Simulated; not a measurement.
Run this with the program, Python API and show what comes out.

Script `k2pdbr4_terms.py`:
```python
"""Dispersion, smearing and cutoff parts of the energy of K2PdBr4."""

import dft as az
from pymatgen.core import Lattice, Structure
from pymatgen.io.ase import AseAtomsAdaptor

params = {
    "tolerance": 1e-07,
    "max_scf": 60,
    "extra_bands": 8,
    "sigma": 0.1,
    "kgrid": (4, 4, 7),
}

pmg_structure = Structure(
    Lattice([[7.409, 0.0, 0.0], [0.0, 7.409, 0.0], [0.0, 0.0, 4.309]]),
    ["K", "K", "Pd", "Br", "Br", "Br", "Br"],
    [
        [0.5, 0.0, 0.5],
        [0.0, 0.5, 0.5],
        [0.0, 0.0, 0.0],
        [0.23323, 0.23323, 0.0],
        [0.76677, 0.23323, 0.0],
        [0.76677, 0.76677, 0.0],
        [0.23323, 0.76677, 0.0],
    ],
)
k2pdbr4 = az.Crystal.from_ase(AseAtomsAdaptor.get_atoms(pmg_structure))

base = (
    k2pdbr4.calculation()
    .scf(tolerance=params["tolerance"], max_iterations=params["max_scf"], extra_bands=params["extra_bands"], lower_state_search="standard", self_checks="high")
    .mixing("msr1")
    .occupations(az.OccupationsMethod.FERMI_DIRAC, width=params["sigma"])
    .kpoints(*params["kgrid"], center="gamma")
)
with_term = base.functional("pbesol", dispersion="d3bjatm").basis(420).cutoff_correction(570).run(threads=1).report
without = base.functional("pbesol").basis(420).run(threads=1).report
finer = base.functional("pbesol").basis(570).run(threads=1).report
removed = az.free_energy_without(with_term, az.EnergyTerm.DISPERSION)
print(f"dispersion term            {with_term['components']['e_disp']:.5f} eV")
print(f"F less dispersion          {removed:.5f} eV, run without it {without['free_energy_ev']:.5f} eV")
print(f"F less smearing term       {az.free_energy_without(without, az.EnergyTerm.SMEARING):.5f} eV")
print(f"estimated gain to 570 eV   {with_term['cutoff_correction']['energy_ev']:.5f} eV, found {finer['free_energy_ev'] - without['free_energy_ev']:.5f} eV")
```

```console
$ python k2pdbr4_terms.py
dispersion term            -1.40710 eV
F less dispersion          -20892.71385 eV, run without it -20892.71385 eV
F less smearing term       -20892.71253 eV
estimated gain to 570 eV   -0.00687 eV, found -0.00693 eV
```

Caveats:
- The settings weren't tested for convergence.
- The run is spin-unpolarised.
- The starting cell is as deposited in a crystallographic database; the results hold for this polymorph, which needn't be the stable one.
- Hardware and time: 44 s on 1 thread of Arm Neoverse V2, with other jobs on the host, peak memory 0.74 GiB.
